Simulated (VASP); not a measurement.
MgZn2O3, 18 atoms in the cell. The typed cell holds 18 atoms: a = 5.357 Å, b = 5.357 Å, c = 7.550 Å, α = 90.00°, β = 90.00°, γ = 120.00°. The cell comes from a database or a generator and needn't be the stable form of this composition.

- Program: VASP 6.6.1
- Task: single point
- Functional: PBE
- Potentials or basis: VASP PAW PBE potentials, release 64 (Mg, Zn, O)
- Cutoff: 520 eV
- k mesh: 3 × 3 × 2, shifted
- Occupations: fermi-dirac, width 0.1034 eV
- Spin: no spin polarisation
- Dipole correction: no
- Further INCAR settings: LREAL = Auto; ALGO = Fast; EDIFF = 1e-06; NBANDS = 81

Potentials or basis: VASP PAW PBE potentials, release 64 (Mg, Zn, O).

Command:

```console
$ cat potpaw_PBE.64/Mg/POTCAR potpaw_PBE.64/Zn/POTCAR potpaw_PBE.64/O/POTCAR > POTCAR
$ mpirun -np 1 vasp_std > vasp.out
```

Hardware: 1 thread of Intel(R) Xeon(R) Platinum 8488C (Sapphire Rapids), on a shared host.

Task: Estimate the wall time of this run.

Result: Wall time 3.6 min on 1 thread of Intel(R) Xeon(R) Platinum 8488C (Sapphire Rapids), on a shared host, peak memory 0.33 GiB. Counts: scf iterations 18, k points 9.
